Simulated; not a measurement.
# Field gradients of Sr₂SiS₄ from run to run

Cell of run 1: a computed structure from the Materials Project (it need not be an observed phase).

```xyz
14
Lattice="6.6087 0.0000 0.0000 0.0000 6.6595 0.0000 -2.5827 0.0000 7.8482" Properties=species:S:1:pos:R:3 pbc="T T T"
Sr   -0.5836    4.9947    7.4700
Sr    4.6096    1.6649    0.3782
Sr    0.3772    4.9947    3.3690
Sr    3.6488    1.6649    4.4793
Si    2.7088    4.9947    6.2538
Si    1.3172    1.6649    1.5944
S     5.6993    4.9947    0.4833
S    -1.6733    1.6649    7.3650
S     4.4178    4.9947    4.9889
S    -0.3918    1.6649    2.8594
S     1.4689    3.3429    5.7861
S     2.5571    0.0131    2.0621
S     2.5571    3.3167    2.0621
S     1.4689    6.6464    5.7861
```

Atom numbers follow the list; atoms alike are taken as one site, whose name carries the number of the first.

All runs are DFT with the program (plane waves and PAW, scalar-relativistic unless spin–orbit coupling is named, Γ-centred meshes, Fermi–Dirac smearing where given) in this cell.

Run 1: PBE, atoms as given; 420 eV, 5×4×4 k-points, smearing 0.02 eV.
Run 2: r2SCAN, atoms as given; 500 eV, 5×4×4 k-points, smearing 0.02 eV.
Run 3: PBEsol, atoms as given; 420 eV, 5×4×4 k-points, smearing 0.02 eV.

```tsv
run	Sr1 V_zz (η)	Sr3 V_zz (η)	S7 V_zz (η)	S9 V_zz (η)	S11 V_zz (η)
1	-4.11 (0.60)	-2.22 (0.74)	10.64 (0.13)	10.39 (0.30)	8.62 (0.08)
2	?	?	?	?	?
3	-4.00 (0.57)	-2.11 (0.79)	10.22 (0.13)	10.00 (0.32)	8.26 (0.08)
```

V_zz in 10²¹ V/m²; 5 of the 6 sets of like atoms are followed.

(1) Estimate the row of run 2.

Answers

(1) Sr1: -4.34 (0.58); Sr3: -2.36 (0.61); S7: 10.65 (0.11); S9: 10.37 (0.31); S11: 8.88 (0.07). It lies nearest to run 1, from whose tensors on these sites it differs by 0.27 at most (largest principal value of the difference, on S11).

Without spin–orbit coupling (the program notes it for Sr) the gradients can shift by some per cent, and by up to a factor of two, as the program warns.

Run times: 3 timed runs behind this (inputs of 14 atoms) needed 68 s to 2.2 min of wall time each, on one thread of Arm Neoverse V2. Launch command: `dft run input.yaml --threads 1 --pin off --max-ram 2560MiB --backend cpu --events-out ev --progress --plain --runs-dir out`. The hosts were shared, so the times are rough. The program was a development build.
